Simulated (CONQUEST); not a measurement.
# NbB2 (P6/mmm) in CONQUEST: reference runs

Aim: a first look at NbB2 with PBE, on the cell as given and on a disturbed one.

Everything below comes from runs of CONQUEST 1.3. Logs are shortened: lines on timing, memory, paths and dates and some standing lists are left out, and cuts for length are marked.

### 1 Starting point

The structure is hexagonal, space group P6/mmm (No. 191). Conventional cell: a = 3.086 Å, b = 3.086 Å, c = 3.306 Å, α = 90.00°, β = 90.00°, γ = 120.00°. Around Nb (site symmetry 6/mmm) lie 12 B at 2.43 Å. B (site symmetry -6m2) has 3 B at 1.78 Å as nearest neighbours.

### 2 Single point, PBE

Contents of Conquest_input:

```
IO.Title NbB2
IO.Coordinates coords.dat
IO.FractionalAtomicCoords T
IO.Iprint 2
IO.Iprint_init 1
General.NumberOfSpecies 2
General.PseudopotentialType hamann
AtomMove.TypeOfRun static
AtomMove.FullStress T
Grid.GridCutoff 120
DM.SolutionMethod diagon
Diag.MPMesh T
Diag.GammaCentred T
Diag.MPMeshX 9
Diag.MPMeshY 8
Diag.MPMeshZ 5
Diag.kT 0.00183747
minE.SCTolerance 1e-6
SC.MaxIters 100
IO.AtomChargeOutput T
IO.DumpChargeDensity T
IO.DumpTotPot T
%block ChemicalSpeciesLabel
1 92.910 Nb
2 10.810 B
%endblock
```

Contents of coords.dat:

```
    5.8316948206     0.0000000000     0.0000000000
    0.0000000000     6.2474345680     0.0000000000
    0.0000000000     0.0000000000    10.1007917232
6
  0.0000000000   0.0000000000   0.0000000000 1 T T T
  0.5000000000   0.0000000000   0.5000000000 1 T T T
  0.0000000000   0.5000000000   0.3333333330 2 T T T
  0.5000000000   0.5000000000   0.8333333330 2 T T T
  0.0000000000   0.5000000000   0.6666666670 2 T T T
  0.5000000000   0.5000000000   0.1666666670 2 T T T
```

Potentials or basis: PseudoDojo NC PBE, DZP, grid cutoff 120 Ha.

The run is started by

```
$ Conquest
```

The log of the run:

```text
Simulation cell dimensions:     5.8317 a0 x     6.2474 a0 x    10.1008 a0

      Atomic coordinates (a0)
         Atom         X         Y         Z  Species
            1    0.0000    0.0000    0.0000        1
            2    2.9158    0.0000    5.0504        1
            3    0.0000    3.1237    3.3669        2
            4    2.9158    3.1237    8.4173        2
            5    0.0000    3.1237    6.7339        2
            6    2.9158    3.1237    1.6835        2

         Monkhorst-Pack mesh:   9 x   8 x   5 gamma-centred
        This calculation includes non-local pseudopotentials,
         with a maximum core radius of      8.30698119

    Job title: NbB2
    Job to be run: static calculation

[... 5 lines left out ...]
      Using Fermi-Dirac smearing

    Integration grid size:     32 x   32 x   60

    Integration grid spacing:  0.182 a0 x 0.195 a0 x 0.168 a0

    Number of species:  2
    --------------------------------------------------------
    |   #  mass (au)  Charge (e)  SF Rad (a0)  NSF  Label  |
    --------------------------------------------------------
    |   1     92.910      13.000        8.590   19  Nb     |
    |   2     10.810       3.000        7.028   13  B      |
    --------------------------------------------------------
          SCF tolerance:                 0.00000100
          SCF iterations:               100

    The functional used will be GGA PBE96

           radial cut-off to be used is taken to be max PAO cut-off radius for this species:    8.306981

           greatest ang. mom. for making density from PAOs:  2

           radial cut-off to be used is taken to be max PAO cut-off radius for this species:    6.814252

           greatest ang. mom. for making density from PAOs:  2
    Minimum blocs/proc is      960. Maximum blocs/proc is      960
    set_atom_dens: In set_atomic_density, electrons :      38.000000000000
 matrix_size & matrix_size_padH =           90          90

    Screened ion int: energy:     -96.702081751191 Ha

    new_SC_potl: Starting.  Tolerance:  0.10000E-05

    PulayMixSC: Starting Pulay mixing, A_up =  0.500 A_dn =  0.500
    PulayMixSC: Spin non-polarised calculation.
          Harris-Foulkes Energy            :      -136.694353696499888 Ha
          GroundState Energy (E-(1/2)TS)   :      -136.694689388972108 Ha
          Free Energy (E-TS)               :      -136.695025081444356 Ha
          DFT Total Energy                 :      -135.951703534112369 Ha
          Total number of electrons        :        37.999999999999659
    PulayMixSC: Pulay iteration     1 residual:              0.78877E-02
          Harris-Foulkes Energy            :      -136.530056329133174 Ha
          GroundState Energy (E-(1/2)TS)   :      -136.530329494005969 Ha
          Free Energy (E-TS)               :      -136.530602658878792 Ha
          DFT Total Energy                 :      -136.238779300629403 Ha
          Total number of electrons        :        37.999999236429375
    PulayMixSC: Pulay iteration     2 residual:              0.49375E-02
          Harris-Foulkes Energy            :      -136.448682210566517 Ha
          GroundState Energy (E-(1/2)TS)   :      -136.448953465719512 Ha
          Free Energy (E-TS)               :      -136.449224720872508 Ha
          DFT Total Energy                 :      -136.445938783025440 Ha
          Total number of electrons        :        38.000000410648440
    PulayMixSC: Pulay iteration     3 residual:              0.84673E-03
          Harris-Foulkes Energy            :      -136.447816713668317 Ha
          GroundState Energy (E-(1/2)TS)   :      -136.448122496965055 Ha
          Free Energy (E-TS)               :      -136.448428280261822 Ha
          DFT Total Energy                 :      -136.446906465001206 Ha
          Total number of electrons        :        37.999997572870207
    PulayMixSC: Pulay iteration     4 residual:              0.31215E-03
          Harris-Foulkes Energy            :      -136.447555639491668 Ha
          GroundState Energy (E-(1/2)TS)   :      -136.447848570902806 Ha
          Free Energy (E-TS)               :      -136.448141502313945 Ha
          DFT Total Energy                 :      -136.447552643373257 Ha
          Total number of electrons        :        37.999997072779081
    PulayMixSC: Pulay iteration     5 residual:              0.38983E-04
          Harris-Foulkes Energy            :      -136.447554734431435 Ha
          GroundState Energy (E-(1/2)TS)   :      -136.447847436855511 Ha
          Free Energy (E-TS)               :      -136.448140139279616 Ha
          DFT Total Energy                 :      -136.447554666251506 Ha
          Total number of electrons        :        37.999997972245858
    PulayMixSC: Pulay iteration     6 residual:              0.34699E-05
          Harris-Foulkes Energy            :      -136.447554252616015 Ha
          GroundState Energy (E-(1/2)TS)   :      -136.447847117259528 Ha
          Free Energy (E-TS)               :      -136.448139981903068 Ha
          DFT Total Energy                 :      -136.447554235381517 Ha
          Total number of electrons        :        37.999997875655751
    PulayMixSC: Pulay iteration     7 residual:              0.15120E-05
          Harris-Foulkes Energy            :      -136.447554594628343 Ha
          GroundState Energy (E-(1/2)TS)   :      -136.447847404626202 Ha
          Free Energy (E-TS)               :      -136.448140214624090 Ha
          DFT Total Energy                 :      -136.447554594582670 Ha
          Total number of electrons        :        37.999997461555850
    PulayMixSC: Pulay iteration     8 residual:              0.13436E-06
    PulayMixSC: Reached SCF tolerance of  0.13436E-06 after      8 iterations
      | Number of electrons      =        37.999997
      |* band energy as 2Tr[K.H] =       -36.278064512376574 Ha
      |  screened ion-ion energy =       -96.702081751190818 Ha
      |  Ha correction           =         1.917617018042033 Ha
      |  XC correction           =        -5.385023369718777 Ha
      | GS Energy as E-(1/2)TS   =      -136.447847404626202 Ha
      | Free Energy as E-TS      =      -136.448140214624090 Ha
      |* Harris-Foulkes energy   =      -136.447554594628343 Ha
      |* DFT total energy        =      -136.447554594582670 Ha
      |  estimated accuracy      =        -0.000000000045674 Ha

    force: Forces on atoms (Ha/a0)
    force:  Atom   X              Y              Z
    force:     1  -0.0000000000   0.0000000000  -0.0000000000
    force:     2   0.0000000000   0.0000000000  -0.0000000000
    force:     3   0.0000000000   0.0000000000   0.0013760395
    force:     4   0.0000000000  -0.0000000000   0.0013760395
    force:     5   0.0000000000  -0.0000000000  -0.0013760395
    force:     6   0.0000000000  -0.0000000000  -0.0013760395

    force: Maximum force :        0.00137604(Ha/a0) on atom         5 in z direction
    force: Force Residual:        0.00112353 Ha/a0
    force: Total stress:         -9.43465035     0.00000000     0.00000000 GPa
                             0.00000000    -7.30325914     0.00000000
                             0.00000000     0.00000000   -10.15401302
    force: Average pressure:      8.96397417 GPa

    force: Finished force
    get_E_and_F: Change in energy during last step of electronic optimisation: -0.34201E-06

    BIBLIOGRAPHY: Please consider citing the following references in the conquest.bib file

    CONQUEST:         Bowler2002pt, Miyazaki2004, Nakata2020
    Basis:            Bowler2019
    DM:               Bowler:2006xr
    Pseudopotentials: Hamann2013, Bowler2019
    XC functional:    Perdew1996
```

It took 3.8 min on 1 thread of Intel Xeon Platinum 8488C (Sapphire Rapids), shared host; peak memory 1.2 GiB.

Results:

```
Free energy            : -3712.9430 eV
Pressure               : 9.0 GPa
Largest force          : 0.071 eV/Å
Band gap on the k mesh : none (metal or under the smearing width)
Mulliken charges       : Nb +0.87; B -0.44 e
```

Forces in eV/Å, atoms in the order of the input:
```
Nb   0.000  0.000  0.000
Nb   0.000  0.000  0.000
B    0.000  0.000  0.071
B    0.000  0.000  0.071
B    0.000  0.000 -0.071
B    0.000  0.000 -0.071
```

Stress tensor (GPa, compression positive):
```
 9.43  0.00  0.00
 0.00  7.30  0.00
 0.00  0.00 10.15
```

Caveat: Mulliken charges move with the basis; the box holds several primitive cells, so bands are folded and the points are those of the box's own zone; the basis of atomic orbitals isn't converged, which shifts pressures, moduli and gaps.

### 3 Single point, PBE (atoms moved at random, drawn with an rms of 0.05 Å)

Changes to Conquest_input since step 2:

```diff
@@ -20,4 +20,2 @@
 IO.AtomChargeOutput T
-IO.DumpChargeDensity T
-IO.DumpTotPot T
 %block ChemicalSpeciesLabel
```

Contents of coords.dat:

```
    5.8316948206     0.0000000000     0.0000000000
    0.0000000000     6.2474345680     0.0000000000
    0.0000000000     0.0000000000    10.1007917232
6
  0.4951155000   0.0104350000   0.4990535000 1 T T T
  0.9951155000   0.0104350000   0.9990535000 1 T T T
  0.4999130000   0.4948110000   0.8301790000 2 T T T
  0.9999130000   0.4948110000   0.3301790000 2 T T T
  0.4853280000   0.5180550000   0.1701980000 2 T T T
  0.9853280000   0.5180550000   0.6701980000 2 T T T
```

Potentials or basis: PseudoDojo NC PBE, DZP, grid cutoff 120 Ha.

The run is started by

```
$ Conquest
```

The log of the run:

```text
Simulation cell dimensions:     5.8317 a0 x     6.2474 a0 x    10.1008 a0

      Atomic coordinates (a0)
         Atom         X         Y         Z  Species
            1    2.8874    0.0652    5.0408        1
            2    5.8032    0.0652   10.0912        1
            3    2.9153    3.0913    8.3855        2
            4    5.8312    3.0913    3.3351        2
            5    2.8303    3.2365    1.7191        2
            6    5.7461    3.2365    6.7695        2

         Monkhorst-Pack mesh:   9 x   8 x   5 gamma-centred
        This calculation includes non-local pseudopotentials,
         with a maximum core radius of      8.30698119

    Job title: NbB2
    Job to be run: static calculation

[... 5 lines left out ...]
      Using Fermi-Dirac smearing

    Integration grid size:     32 x   32 x   60

    Integration grid spacing:  0.182 a0 x 0.195 a0 x 0.168 a0

    Number of species:  2
[... 76 lines left out ...]
    PulayMixSC: Reached SCF tolerance of  0.14279E-06 after      8 iterations
      | Number of electrons      =        37.999994
      |* band energy as 2Tr[K.H] =       -36.276192722471833 Ha
      |  screened ion-ion energy =       -96.694193618206583 Ha
      |  Ha correction           =         1.910896938052842 Ha
      |  XC correction           =        -5.384526975261619 Ha
      | GS Energy as E-(1/2)TS   =      -136.444362076404275 Ha
      | Free Energy as E-TS      =      -136.444705997230074 Ha
      |* Harris-Foulkes energy   =      -136.444018155578476 Ha
      |* DFT total energy        =      -136.444018155534252 Ha
      |  estimated accuracy      =        -0.000000000044224 Ha

    force: Forces on atoms (Ha/a0)
    force:  Atom   X              Y              Z
    force:     1  -0.0015993246  -0.0037233030   0.0014143696
    force:     2  -0.0015993246  -0.0037233030   0.0014143696
    force:     3  -0.0124524899   0.0111489897   0.0101250750
    force:     4  -0.0124524899   0.0111489897   0.0101250750
    force:     5   0.0141794042  -0.0071367254  -0.0115036826
    force:     6   0.0141794042  -0.0071367254  -0.0115036826

    force: Maximum force :        0.01417940(Ha/a0) on atom         6 in x direction
    force: Force Residual:        0.01617226 Ha/a0
    force: Total stress:        -10.63046642     0.08383714     0.06377803 GPa
                             0.08383714    -7.67357157    -0.13063927
                             0.06377803    -0.13063927   -11.20500034
    force: Average pressure:      9.83634611 GPa

    force: Finished force
    get_E_and_F: Change in energy during last step of electronic optimisation: -0.41251E-06

    BIBLIOGRAPHY: Please consider citing the following references in the conquest.bib file

    CONQUEST:         Bowler2002pt, Miyazaki2004, Nakata2020
    Basis:            Bowler2019
    DM:               Bowler:2006xr
    Pseudopotentials: Hamann2013, Bowler2019
    XC functional:    Perdew1996
```

Run time: 3.7 min. Hardware: 1 thread of Intel Xeon Platinum 8488C (Sapphire Rapids), shared host; peak memory 1.2 GiB.

Results:

| Property | Result |
| --- | --- |
| Free energy | -3712.8496 eV |
| Pressure | 9.8 GPa |
| Largest force | 1.008 eV/Å |
| Band gap on the k mesh | none (metal or under the smearing width) |
| Mulliken charges | Nb +0.88; B -0.44 e |

Forces on the atoms (eV/Å):
```
Nb  -0.082 -0.191  0.073
Nb  -0.082 -0.191  0.073
B   -0.640  0.573  0.521
B   -0.640  0.573  0.521
B    0.729 -0.367 -0.592
B    0.729 -0.367 -0.592
```

Stress tensor (GPa, compression positive):
```
10.63 -0.08 -0.06
-0.08  7.67  0.13
-0.06  0.13 11.21
```

Caveat: Mulliken charges move with the basis; the box holds several primitive cells, so bands are folded and the points are those of the box's own zone; the basis of atomic orbitals isn't converged, which shifts pressures, moduli and gaps.
